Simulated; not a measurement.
# Mn₃PdN: which magnetic order is lowest?

```
CELL_PARAMETERS angstrom
7.95800 0.00000 0.00000
0.00000 3.97900 0.00000
0.00000 0.00000 3.97900
ATOMIC_POSITIONS crystal
Mn 0.00000 0.50000 0.50000
Mn 0.25000 0.00000 0.50000
Mn 0.25000 0.50000 0.00000
Pd 0.00000 0.00000 0.00000
N 0.25000 0.50000 0.50000
Mn 0.50000 0.50000 0.50000
Mn 0.75000 0.00000 0.50000
Mn 0.75000 0.50000 0.00000
Pd 0.50000 0.00000 0.00000
N 0.75000 0.50000 0.50000
```

Method: PBE, PAW datasets, plane waves to 420 eV, 4×7×7 Γ-centred mesh, fermi-dirac occupations of width 0.050 eV. The atoms are fixed and numbered as listed; spin is collinear, without spin-orbit coupling.

Different starts of the self-consistent cycle ended in different solutions. Their moments in μB:

| state | Mn1 | Mn2 | Mn3 | Pd4 | Mn6 | Mn7 | Mn8 | Pd9 | other atoms together | size of the net moment a cell |
| --- | --- | --- | --- | --- | --- | --- | --- | --- | --- | --- |
| A | 2.73 | 2.90 | -2.90 | 0.17 | -2.73 | -2.90 | 2.90 | -0.17 | 0.00 | 0.00 |
| B | -2.82 | -2.74 | 2.90 | -0.01 | -2.82 | 2.88 | 2.90 | -0.01 | 0.00 | 0.33 |
| C | 2.71 | 2.90 | -2.90 | 0.12 | -2.71 | 2.90 | -2.90 | -0.12 | 0.00 | 0.00 |
| D | 2.74 | 2.97 | 2.97 | 0.12 | -2.74 | -2.97 | -2.97 | -0.12 | 0.00 | 0.00 |
| E | 0.00 | 0.00 | 0.00 | 0.00 | 0.00 | 0.00 | 0.00 | 0.00 | 0.00 | 0.00 |
| F | 2.80 | 2.80 | 2.80 | 0.38 | 2.80 | 2.80 | 2.80 | 0.38 | -0.20 | 19.57 |

Site moments are taken in small spheres that don't touch (radius about 0.4 of the atom's shortest bond), so those of the magnetic atoms read low, and they needn't add up to the net moment. State E was run without spin polarisation.

**Question.** What is the order in energy at zero smearing?

**Answer.** State A (antiparallel, compensated) comes first by a margin too small to trust; B (antiparallel, not compensated) lies 8.5 meV above it, C (antiparallel, compensated) lies 16.1 meV above it, D (antiparallel, compensated) lies 42 meV above it, F (parallel moments) lies 88 meV above it, E (without moments) lies 398 meV above it, all counted an atom of the cell. The two lowest differ by only 10.6 meV for each atom with a column above, which mesh or functional could overturn.

**Question.** How much does the cell gain by forming moments?

**Answer.** 398 meV an atom of the cell against state E, which has none. In a metal like this the level decides whether moments form at all, so this is no ordering energy.

Of 5 runs begun from atoms with typed moments, each in a different pattern, 1 ended in state A: one start isn't enough to call a state the ground state.

The cell is that of a Crystallography Open Database entry, unchanged but doubled along one cell vector so that moments can oppose.

Caveats: only orders that fit this cell and collinear spins were tried, so the true order may need a larger cell or canted moments; atoms and cell are not relaxed, and each state would relax in its own way; spin-orbit coupling, left out, matters for 4d, 5d and 4f moments; the k mesh is coarse, so differences of a few meV are uncertain where a state is a metal; at this level the entry's cell stands at -5 GPa (positive in compression); one start a pattern, so a lower state of the same pattern may exist; the nearest magnetic atoms form triangles, which frustrates antiparallel coupling, so the true order may be non-collinear or need another cell; the atoms stand off equilibrium, with forces up to 0.5 eV/Å.
